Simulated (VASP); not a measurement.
Write the native input for VASP 6.6.1 that does the following.

```yaml
Task: single point
Functional: PBE
Potentials_or_basis: VASP PAW PBE potentials, release 64 (Ce, N)
Cutoff: 520 eV
k_mesh: 9 × 9 × 9
Occupations: fermi-dirac, width 0.05 eV
Spin: collinear spin, ferromagnetic start
Starting_moments: "[1.0, 0.0] μB"
Further_INCAR_settings: ALGO = Normal; EDIFF = 1e-07; NBANDS = 20
```

The structure of CeN lies in POSCAR:

```
CeN
1.0
    0.0000000000      2.5055000000      2.5055000000
    2.5055000000      0.0000000000      2.5055000000
    2.5055000000      2.5055000000      0.0000000000
Ce N
1 1
Direct
    0.0000000000      0.0000000000      0.0000000000
    0.5000000000      0.5000000000      0.5000000000
```

The input as run:

INCAR

```
ALGO = Normal
EDIFF = 1E-7
ENCUT = 520
GGA = PE
ISIF = 2
ISMEAR = -1
ISPIN = 2
LASPH = True
LCHARG = False
LMAXMIX = 6
LORBIT = 11
LREAL = False
LWAVE = False
MAGMOM = 1 0
NBANDS = 20
NELM = 120
PREC = Accurate
SIGMA = 0.05
```

KPOINTS

```
k-points
0
Gamma
  9 9 9
```

Potentials or basis: VASP PAW PBE potentials, release 64 (Ce, N).

Run with:

```bash
$ cat potpaw_PBE.64/Ce/POTCAR potpaw_PBE.64/N/POTCAR > POTCAR
$ mpirun -np 1 vasp_std > vasp.out
```

It gave:

```yaml
Pressure: 3.7 GPa
Band_gap_on_the_k_mesh: none (metal or under the smearing width)
Net_moment: 0.09 μB per cell
Site_moments: Ce +0.08; N -0.01 μB
Valence_electrons_inside_the_program's_atomic_spheres: Ce 9.74; N 3.64
```

Caveat: the magnetic or orbital state may not be the lowest; spin-orbit coupling is left out, which moves the levels of the heavy elements; without U or exact exchange the f levels are misplaced, which can shift volumes.

It took 57 s on 1 thread of AMD EPYC 9R45 (Zen 5) (shared host), peak memory 0.17 GiB.
